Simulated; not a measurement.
LiHg, DFT, PBE, all-electron LAPW, scalar-relativistic, run on 1 thread of AMD EPYC 9R14 (Zen 4) on a shared host.

The cell is COD entry 9008816, as deposited and not checked against the literature; nothing was relaxed.

Command: `dft run input.yaml --threads 1 --pin off --max-ram 2048MiB --backend cpu --events-out ev --progress --plain --runs-dir out`

```yaml
crystal:
  lattice:
    - [3.287, 0.0, 0.0]
    - [0.0, 3.287, 0.0]
    - [0.0, 0.0, 3.287]
  atoms:
    - { symbol: Li, position: [0.0, 0.0, 0.0] }
    - { symbol: Hg, position: [0.5, 0.5, 0.5] }
kpoints:
  mp_grid: { grid: [12, 12, 12] }
  band_path:
    path:
      - [0.0, 0.0, 0.0]
      - [0.0, 0.5, 0.0]
      - [0.5, 0.5, 0.0]
      - [0.0, 0.0, 0.0]
      - [0.5, 0.5, 0.5]
      - [0.0, 0.5, 0.0]
      - [0.5, 0.5, 0.5]
      - [0.5, 0.5, 0.0]
    npoints: 14
scf:
  occupations: { method: fermi_dirac, width: 0.05 }
hamiltonian:
  xc: pbe
  pseudopotentials: { kind: all_electron, lapw: { basis_error: 0.00025 } }
output:
  forces: true
  stress: true
  eigenvalues: true
  populations: true
  dos: { projected: true, de: 0.2, e_range: [-14, 8] }
```

Q: How large is the problem that the program sets up?

A: 84 irreducible k-points, 251 plane waves at Γ, 23 bands.

Q: Estimate the wall time.

A: 14 s of wall time for 9 SCF iterations. Times on shared machines scatter by tens of per cent.

Q: And the same cell and mesh by PAW (frozen-core files), asked for forces, stress, eigenvalues, efg, populations, bader, dos, write_density, write_potential, elf and the same band path, on the same hardware?

A: 12 s.

Q: And the same cell and mesh by crystal-made all-electron datasets, asked for forces, stress, eigenvalues, efg and the same band path, on the same hardware?

A: 7.2 s.
